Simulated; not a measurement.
PdPt: equation of state with PBEsol

Crystal: PdPt.

```
CELL_PARAMETERS angstrom
1.38340 0.79871 4.56037
-1.38340 0.79871 4.56037
0.00000 -1.59741 4.56037
ATOMIC_POSITIONS crystal
Pt 0.50000 0.50000 0.50000
Pd 0.00000 0.00000 0.00000
```

The cell comes from a database or a generator and needn't be the stable form of this composition.

```
Program             : unnamed code
Task                : equation of state
Functional          : PBEsol
Potentials or basis : all-electron LAPW, scalar-relativistic
Basis error allowed : 0.0005 eV/atom
k mesh              : 11 × 11 × 11
Occupations         : fermi-dirac, width 0.05 eV
Spin                : no spin polarisation
```

| Quantity | Value |
| --- | --- |
| Equilibrium volume | 14.74 Å³/atom |
| Bulk modulus at fixed shape and positions | 248 GPa |
| Pressure derivative of the bulk modulus | 5.5 |

Energy against volume, from the lowest point:
```tsv
volume (Å³/atom)	energy (meV/atom)
14.210	15.85
14.512	2.61
14.814	0.00
15.117	6.72
15.419	21.58
15.721	43.56
16.024	71.73
```

All runs of the series together: 10 min on 1 thread of AMD EPYC 7R43 64-Core Processor (Zen 3) (shared host).

Caveat: the cell was scaled at fixed shape and fractional positions, which overstates the stiffness of a crystal with free parameters, most of all of layers and chains. Spin-orbit coupling is left out, which matters for the levels of Pt.
